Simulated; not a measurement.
# NaScSe2: the cost of one run

Method: DFT PBEsol, plane waves, PAW, scalar-relativistic, no spin polarisation.

## (1) The system as given

The cell holds 4 atoms (NaScSe2): a = 3.910 Å, b = 3.910 Å, c = 7.247 Å, α = 105.65°, β = 105.65°, γ = 60.00°.

Coordinates:

```xyz
4
Lattice="1.9548 3.3859 0.0000 -1.9548 3.3859 0.0000 0.0000 -2.2572 6.8861" Properties=species:S:1:pos:R:3 pbc="T T T"
Na    0.0000    0.0000    0.0000
Sc    0.0000    2.2572    3.4430
Se    0.0000    0.0000    4.9493
Se    0.0000    4.5145    1.9368
```

## (2) Molecular dynamics

input.yaml reads:

```yaml
crystal:
  lattice:
    - [1.95483298, 3.38587004, -9.0e-07]
    - [-1.95483298, 3.38587004, -9.0e-07]
    - [0.0, -2.25724486, 6.8860546]
  atoms:
    - { symbol: Na, position: [0.0, 0.0, 0.0] }
    - { symbol: Sc, position: [0.5, 0.5, 0.5] }
    - { symbol: Se, position: [0.23958, 0.23958, 0.71874] }
    - { symbol: Se, position: [0.76042, 0.76042, 0.28126] }
kpoints:
  mp_grid: { grid: [4, 4, 2] }
magnetization:
  spin_polarized: false
scf:
  occupations: { method: cold, width: 0.15 }
  initial_density: { chi_scale: 0.0 }
hamiltonian:
  pseudopotentials: { kind: paw }
  xc: pbesol
basis:
  ecutwfc: "200 eV"
md:
  timestep: 2.0
  n_steps: 60
  ensemble: nvt_nose_hoover
  temperature: 900.0
  initial_velocities: maxwell_boltzmann
  seed: 442457
```

The run is started by

```console
$ dft run input.yaml --threads 2 --pin off --max-ram 2560MiB --backend cpu --events-out ev --progress --plain --runs-dir out
```

Q: Estimate wall time and peak memory on 2 threads of AMD EPYC, shared host.

About 69 s, with a peak of 0.36 GiB.
